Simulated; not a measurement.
**Two states of NiF2**

```xyz
6
Lattice="4.6535 0.0000 0.0000 0.0000 4.6535 0.0000 0.0000 0.0000 3.0861" Properties=species:S:1:pos:R:3 pbc="T T T"
Ni    0.0000    0.0000    0.0000
Ni    2.3268    2.3268    1.5431
F     1.4126    1.4126    0.0000
F     0.9141    3.7394    1.5431
F     3.2409    3.2409    0.0000
F     3.7394    0.9141    1.5431
```

Level: PBE, with U_eff = 5.01 eV on Ni d (atomic projectors); 420 eV; 5×5×8 Γ-centred mesh; fermi-dirac occupations (width 0.0101 eV); the program, fixed geometry.

State A: Ni1 up, Ni2 down (collinear spin). State B: Ni1 up, Ni2 up (collinear spin).

Question: Which state is lower, and how do they differ?

Answer: State A is lower by 8.5 meV an atom at zero smearing.

| state | free energy (meV/atom) | largest moment in a small sphere (μB) | net moment (μB/cell) | gap on mesh (eV) | pressure (GPa) | largest force (eV/Å) |
| --- | --- | --- | --- | --- | --- | --- |
| A | 0.0 | 1.73 | 0.00 | 4.11 | 7.3 | 0.07 |
| B | 8.5 | 1.75 | 4.00 | 3.48 | 7.7 | 0.04 |

Origin: a database entry at a rescaled volume. Caveats: gaps of Fe, Co and Ni magnets come out low on these datasets; an odd or shifted mesh can miss the band edges, so this level's true gap may be smaller.

Timing: of two timed runs behind this (inputs of 6 atoms), the shorter needed 36 s of wall time and the longer 52 s, on one thread (processor not recorded). Launch command: `dft run input.yaml --threads 1 --pin off --max-ram 2560MiB --backend cpu --events-out ev --progress --plain --runs-dir out`. The program was a development build.
